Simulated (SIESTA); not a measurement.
Runs of SIESTA 5.4.2 on GeSe. Symmetry: Fm-3m, No. 225, cubic system. The conventional cell has a = 5.617 Å, b = 5.617 Å, c = 5.617 Å, α = 90.00°, β = 90.00°, γ = 90.00°. Se (site symmetry m-3m) is surrounded by 6 Ge at 2.81 Å. Ge (site symmetry m-3m) is surrounded by 6 Se at 2.81 Å. Measurements of this composition are mostly on another form, of space group No. 62.

| task | level | potentials or basis | spin | cell | k mesh | force tolerance | hamiltonian tolerance | density-matrix tolerance | optimiser | stress tolerance (GPa) | grid cutoff | energy shift | gap on the mesh (eV) | pressure (GPa) | moment (μB) |
| --- | --- | --- | --- | --- | --- | --- | --- | --- | --- | --- | --- | --- | --- | --- | --- |
| single point | PBEGcGxHEG | PseudoDojo 0.4 stringent (PBE files, fully relativistic), DZP (energy shift 0.002 Ry) | non-collinear, ferromagnetic start, SOC | as given | 6 × 6 × 6 | - | - | - | - | - | 800 Ry | 0.002 Ry | 0.61 | -11.0 | 0.00 |
| relaxation of cell and atoms | PBEsol | PseudoDojo 0.4 standard (PBEsol files), DZDP (energy shift 0.01 Ry) | off | relaxed | 6 × 6 × 6 | 0.01 eV/Å | - | - | Broyden | 0.05 | 800 Ry | 0.01 Ry | 0.00 | 0.0 | - |
| single point | LDA | PseudoDojo 0.4 standard (LDA files), DZ (energy shift 0.002 Ry) | collinear, ferromagnetic start | as given | 8 × 8 × 8 | - | - | - | - | - | 800 Ry | 0.002 Ry | 0.00 | (b) | 0.00 |
| optical spectrum | LDA | PseudoDojo 0.4 standard (LDA files), TZDP (energy shift 0.002 Ry) | off | as given | 8 × 8 × 8 | - | - | - | - | - | 800 Ry | 0.002 Ry | 0.09 | (a) | - |

Alike in all rows: smearing fermi-dirac 0.05 eV.

**Question.** Fill in the values left out.

**Answer.** (a) 0.1; (b) 1.1.

Caveats: semicore shells carry a single zeta, which can move pressures by several GPa and volumes by a few percent; the basis of atomic orbitals isn't converged, which shifts pressures, moduli and gaps; the valence orbitals were made in a potential fitted to the semicore shell under them, which widens gaps by tenths of an eV or more (some runs); the potentials were made for another functional, which shifts forces and pressure (some runs); the basis has no polarisation orbitals (some runs); the basis holds too few empty states to meet the f-sum rule, so the spectrum is short of weight at high energy (some runs); spectra need much finer meshes, so this one isn't converged (some runs).

A k mesh can miss the band edges, and rows without SOC leave out spin-orbit coupling on Ge, Se.

The runs don't all hold the same shells in valence.

Runs at the PBE level aren't shown here.

Timing: 4 timed runs behind this (inputs of 2 atoms) needed 28 s to 5.2 min of wall time each, on one thread of Arm Neoverse V1 or Intel Xeon Platinum 8259CL (Skylake/Cascade Lake). Of these: LDA single point, 28 s; PBEsol cell relaxation, 1.8 min; PBEGcGxHEG single point with spin-orbit coupling, 5.2 min. Launch command of the longest: `siesta < GeSe.fdf > GeSe.out 2>&1`. The times give a sense of scale, and aren't a controlled comparison. The hosts were shared, so the times are rough.
